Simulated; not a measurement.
## O-17 nuclear quadrupole resonance in Li₆TeO₆

Cell: a structure deposited in the COD, its atoms then relaxed with PBE in this cell.

```yaml
crystal:
  lattice:
    - [3.95995, 2.28628, 2.32147]
    - [-3.95995, 2.28628, 2.32147]
    - [0.00000, -4.57256, 2.32147]
  atoms:
    - { symbol: Li, position: [0.59184, 0.29456, 0.08912] }
    - { symbol: Li, position: [0.08912, 0.59184, 0.29456] }
    - { symbol: Li, position: [0.29456, 0.08912, 0.59184] }
    - { symbol: Li, position: [0.40816, 0.70544, 0.91088] }
    - { symbol: Li, position: [0.91088, 0.40816, 0.70544] }
    - { symbol: Li, position: [0.70544, 0.91088, 0.40816] }
    - { symbol: Te, position: [0.00000, 0.00000, 0.00000] }
    - { symbol: O, position: [0.93580, 0.22383, 0.32437] }
    - { symbol: O, position: [0.32437, 0.93580, 0.22383] }
    - { symbol: O, position: [0.22383, 0.32437, 0.93580] }
    - { symbol: O, position: [0.06420, 0.77617, 0.67563] }
    - { symbol: O, position: [0.67563, 0.06420, 0.77617] }
    - { symbol: O, position: [0.77617, 0.67563, 0.06420] }
```

Atom numbers follow the list; atoms alike are taken as one site, whose name carries the number of the first.

Level of theory: DFT, PBE, plane waves and PAW, scalar-relativistic, 420 eV cutoff, Γ-centred 5×5×5 k-points, Fermi–Dirac smearing 0.02 eV.

O-17: I = 5/2, Q = -25.58 mb (year-2017 value). Static lattice, zero field.

(1) At which frequencies do the O-17 NQR lines lie?

Answers

(1) For I = 5/2 and η = 0 the lines are 3|C_Q|/20 and twice that; η pulls their ratio below 2.

```tsv
site	atoms	V_zz (10²¹ V/m²)	C_Q (MHz)	η	line frequencies (MHz)
O	8, 9, 10, 11, 12, 13	10.68	-6.61	0.09	1.000, 1.98
```

At O V_zz points along its one bond to Te (within 1°).

Without spin–orbit coupling the gradients at and beside Te can be off by some per cent, at some sites by more.

Run time: the run behind this (13 atoms in its input) took 44 s of wall time on one thread of Intel Xeon Platinum 8488C (Sapphire Rapids). The command was `dft run input.yaml --threads 1 --pin off --max-ram 2560MiB --backend cpu --events-out ev --progress --plain --runs-dir out`. The host was shared, so the time is rough. The program was a development build.
